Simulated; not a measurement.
## CaGaSiH: strain and displacement

```xyz
4
Lattice="4.0911 0.0000 0.0000 -2.0456 3.5430 0.0000 0.0000 0.0000 4.7628" Properties=species:S:1:pos:R:3 pbc="T T T"
Ca    0.0000    2.3620    0.0000
Ga    0.0000    0.0000    2.6519
Si    2.0456    1.1810    2.0656
H     0.0000    0.0000    4.4056
```

Atom numbers follow the list: Ca1, Ga2, Si3, H4.

The conventional cell has a = 4.091 Å, b = 4.091 Å, c = 4.763 Å, α = 90.00°, β = 90.00°, γ = 120.00°. Ca (atom 1) is surrounded by 3 H at 2.39 Å. Ga (atom 2) has 1 H at 1.75 Å as nearest neighbours. Si (atom 3) is surrounded by 3 Ga at 2.43 Å. H (atom 4) is surrounded by 1 Ga at 1.75 Å.

The cell is COD entry 4124017, as deposited and not checked against the literature; nothing was relaxed.

Level of theory: DFT, PBEsol, all-electron LAPW, scalar-relativistic.

Numerical set-up: a Γ-centred 8×8×6 k mesh, Fermi–Dirac smearing of 0.02 eV, basis error target 1 meV/atom, no spin polarisation.

The unchanged cell is at -2.31 GPa.

Semilocal functionals give too small gaps.

x, y and z are the Cartesian axes of the cell as listed; fractional coordinates follow a strain, and an engineering shear is twice the off-diagonal strain component.

Question: One change gave: energy change under 1 meV/atom; stress change (xx, yy, zz, yz, xz, xy) -0.15, 0.17, 0.01, 0.39, 0.24, 0.45 GPa, compression positive; change of the force on Si3 (0.012, -0.039, 0.000) eV/Å. Which change was it?
A. equal xy, yz and zx engineering shear strains of -1 %
B. equal xy, yz and zx engineering shear strains of -2 %
C. equal xy, yz and zx engineering shear strains of +1 %
D. equal xy, yz and zx engineering shear strains of +2 %

Answer: A. For equal xy, yz and zx engineering shear strains of -2 %: energy change +2 meV/atom; stress change (xx, yy, zz, yz, xz, xy) -0.29, 0.37, 0.04, 0.79, 0.47, 0.90 GPa, compression positive; change of the force on Si3 (0.024, -0.078, 0.001) eV/Å. For equal xy, yz and zx engineering shear strains of +1 %: energy change under 1 meV/atom; stress change (xx, yy, zz, yz, xz, xy) 0.16, -0.14, 0.01, -0.39, -0.24, -0.46 GPa, compression positive; change of the force on Si3 (-0.013, 0.040, 0.000) eV/Å. For equal xy, yz and zx engineering shear strains of +2 %: energy change +2 meV/atom; stress change (xx, yy, zz, yz, xz, xy) 0.34, -0.25, 0.04, -0.78, -0.47, -0.91 GPa, compression positive; change of the force on Si3 (-0.027, 0.080, 0.001) eV/Å.

Run times: 5 timed runs behind this (inputs of 4 atoms) needed 1.7 to 4.9 min of wall time each (median 4.8 min), on one thread of Arm Neoverse V1 or Arm Neoverse V2. Launch command: `dft run input.yaml --threads 1 --pin off --max-ram 4096MiB --backend cpu --events-out ev --progress --plain --runs-dir out`. The hosts were shared, and the program was a development build.
